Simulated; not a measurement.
InSb: estimating a transition pressure

Method: DFT PBE, scalar-relativistic, plane waves, PAW. Settings: cutoff 420 eV, Γ-centred meshes spaced at most about 0.3 Å⁻¹, and about 0.25 Å⁻¹ or finer for metals (2π included), Gaussian smearing. No spin polarisation.

These are static total energies at zero pressure. All cells are relaxed at this level.

| form | space group | conventional cell | V (Å³/atom) | E over A (meV/atom) |
| --- | --- | --- | --- | --- |
| A | F-43m (No. 216) | a = 6.635 Å | 36.51 | 0 |
| B | Immm (No. 71) | a = 3.305 Å, b = 5.582 Å, c = 6.123 Å | 28.24 | 130 |

Q: Estimate the pressure at which B overtakes A in enthalpy, neglecting compression.

A: With H = E + PV and fixed volumes, the enthalpies cross at P = ΔE/(V_A − V) for a denser form of volume V). For B: 0.130 eV / 8.27 Å³ = 0.0157 eV/Å³ = 2.5 GPa. (1 eV/Å³ = 160.2 GPa.) The more open form is usually the softer one, so ΔV shrinks under load and the true crossing tends to lie higher; dense phases that weren't computed may step in before it.

Origin: A, reached from a cell as deposited in COD, among other starts; B, reached from a Materials Project cell (its symmetry changed). Shaken at random and relaxed again, A came back. Spin–orbit coupling, which can matter for Sb, is left out.
